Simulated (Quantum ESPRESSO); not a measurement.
Runs of Quantum ESPRESSO 7.5 on TiMo. The cell holds a slab with vacuum, 6 atoms: a = 2.848 Å, b = 2.848 Å, c = 25.627 Å, α = 90.00°, β = 90.00°, γ = 111.95°. 

```csv
level,form of the LDA correlation,gap on the mesh (eV),largest force (eV/Å),work function (eV)
WC,-,none,0.92,4.87
AM05,-,none,0.93,4.76
revPBE,-,none,0.76,(a)
PBEsol,-,none,(b),4.88
LDA,PZ81,none,1.17,(c)
PBE,-,none,0.76,4.76
RPBE,-,none,0.76,4.61
PW91,-,none,0.76,4.80
```

Alike in all rows: task work function; potentials or basis SG15 PBE 1.2; no spin polarisation; cell as given; k mesh 6 × 6 × 1; cutoff (eV) 952; smearing fermi-dirac 0.05 eV; the mesh is coarse, so values aren't converged.

**Question.** Fill in the values left out.

**Answer.** (a) 4.63; (b) 0.94; (c) 5.07.

Caveats: all runs use coarse meshes; the potentials were made for another functional, which shifts forces and pressure (some runs).

A k mesh can miss the band edges, and the runs leave out spin-orbit coupling on Mo.

A gap of «none» marks a metal or a gap under the smearing width.

Cost: 8 timed runs behind this took 4.6 to 5.1 min of wall time each (median 4.9 min), on 2 MPI ranks of Arm Neoverse V2. The hosts were shared with other jobs, which can slow a run.
